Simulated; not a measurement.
# CdO2: relaxation of cell and atoms with revPBE+D4

Crystal: CdO2.

```xyz
3
Lattice="3.4762 0.0000 0.0000 -1.7381 3.0105 0.0000 0.0000 0.0000 4.1481" Properties=species:S:1:pos:R:3 pbc="T T T"
Cd    0.0000    0.0000    0.0000
O     0.0000    2.0070    1.0130
O     1.7381    1.0035    3.1350
```

The cell comes from a database or a generator and needn't be the stable form of this composition.

| Item | Value |
| --- | --- |
| Program | unnamed code |
| Task | relaxation of cell and atoms |
| Functional | revPBE |
| Dispersion | D4 |
| Potentials or basis | built-in PAW |
| Cutoff | 420 eV (not typed: the program's choice for these potentials) |
| k mesh | 9 × 9 × 7 |
| Occupations | fermi-dirac, width 0.05 eV |
| Spin | no spin polarisation |

```json
{
  "Relaxed volume": "11.99 Å³/atom",
  "Relaxed cell": "a = 3.401 Å, b = 3.401 Å, c = 3.590 Å, α = 90.00°, β = 90.00°, γ = 120.00°",
  "Space group after relaxing (to 0.05 Å)": "P-3m1 (No. 164)",
  "Energy gained by relaxing": "87.8 meV/atom",
  "Ionic steps": "9",
  "Pressure after relaxing": "0.0 GPa",
  "Band gap on the k mesh": "none (metal or under the smearing width)"
}
```

Step by step:
```tsv
step	energy change (eV)	largest force (eV/Å)	volume (Å³)
1	0.0000	0.0125	43.41
2	-0.1709	0.1469	39.57
3	-0.2567	0.0396	36.95
4	-0.2717	0.0409	35.54
5	-0.2723	0.0187	36.18
6	-0.2725	0.0014	36.17
7	-0.2631	0.0007	36.17
8	-0.2643	0.0010	35.96
9	-0.2633	0.0009	35.96
```

Final structure:
```
CELL_PARAMETERS angstrom
3.40109 0.00000 0.00000
-1.70054 2.94543 0.00000
0.00000 0.00000 3.58953
ATOMIC_POSITIONS crystal
Cd 0.00000 0.00000 0.00000
O 0.33333 0.66667 0.28362
O 0.66667 0.33333 0.71638
```

Levels at points of the mesh, in eV from the Fermi level:
```
           k point  band 14  band 15  band 16  band 17  band 18  band 19
(0.00, 0.00, 0.00)    -1.06    -0.53    -0.53    -0.01     3.45     9.37
```

Wall time 17 s on 2 threads of Arm Neoverse V1, on a shared host, peak memory 0.37 GiB.

Caveat: the volume moved by over 15 %; the plane-wave basis is chosen anew once the cell has moved, so the energies of steps on either side of that aren't comparable; the pressure holds a Pulay correction of +0.6 GPa for the finite cutoff; pairwise dispersion overbinds metals, which lowers pressure and volume; the PAW data sets come from PBE, with cores solved anew for the run's functional, which leaves a small shift of forces and pressure.
